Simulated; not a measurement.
**NbAl3: single point with PBEsol**

Crystal: NbAl3.

```xyz
4
Lattice="-1.9170 1.9170 4.2925 1.9170 -1.9170 4.2925 1.9170 1.9170 -4.2925" Properties=species:S:1:pos:R:3 pbc="T T T"
Nb   -0.0334    0.0396    0.0188
Al    2.0173    0.0549    2.1671
Al    0.0240    1.9186    2.1226
Al    0.0046    0.0717    4.3260
```

The cell comes from a database or a generator and needn't be the stable form of this composition.

The cell isn't the ideal one: atoms moved at random, drawn with an rms of 0.05 Å.

| Property | Result |
| --- | --- |
| Program | unnamed code |
| Task | single point |
| Functional | PBEsol |
| Potentials or basis | all-electron LAPW, scalar-relativistic |
| Cutoff | 215 eV (chosen from the basis error) |
| Basis error allowed | 0.001 eV/atom |
| k mesh | 10 × 10 × 10 |
| Occupations | fermi-dirac, width 0.05 eV |
| Spin | no spin polarisation |

The pressure is -0.5 GPa and the largest force is 0.794 eV/Å. The band gap on the k mesh is none (metal or under the smearing width).

Forces on the atoms (eV/Å):
```
Nb   0.703  0.171 -0.236
Al  -0.747 -0.270  0.026
Al   0.213  0.401  0.319
Al  -0.169 -0.302 -0.108
```

Stress tensor (GPa, compression positive):
```
-0.44  0.35  0.27
 0.35 -0.86 -0.20
 0.27 -0.20 -0.34
```

Levels at points of the mesh, in eV from the Fermi level:
| k point | band 28 | band 29 | band 30 | band 31 | band 32 | band 33 | band 34 | band 35 |
| --- | --- | --- | --- | --- | --- | --- | --- | --- |
| (0.00, 0.00, 0.00) | -2.70 | -2.11 | -2.07 | 0.05 | 1.59 | 1.67 | 1.84 | 2.22 |
| (0.00, 0.00, -0.50) | -4.00 | -2.86 | -2.65 | -2.05 | 1.56 | 1.73 | 2.65 | 2.90 |
| (0.00, -0.50, 0.00) | -3.04 | -2.15 | -1.20 | -0.38 | 1.54 | 2.02 | 2.70 | 2.92 |
| (0.00, -0.50, -0.50) | -3.04 | -2.17 | -1.26 | -0.31 | 1.50 | 1.97 | 2.70 | 2.86 |
| (-0.50, 0.00, 0.00) | -3.04 | -2.12 | -1.34 | -0.30 | 1.50 | 1.71 | 2.74 | 2.87 |
| (-0.50, 0.00, -0.50) | -3.03 | -2.08 | -1.32 | -0.37 | 1.53 | 1.65 | 2.84 | 2.86 |
| (-0.50, -0.50, 0.00) | -3.97 | -2.87 | -2.65 | -2.04 | 1.56 | 1.73 | 2.64 | 2.93 |
| (-0.50, -0.50, -0.50) | -1.21 | -1.09 | -0.93 | -0.13 | -0.07 | 0.22 | 3.02 | 5.18 |

Run time: 4 min on 2 threads of Intel(R) Xeon(R) Platinum 8259CL CPU @ 2.50GHz (Skylake/Cascade Lake), with other jobs on the host, peak memory 1.7 GiB.
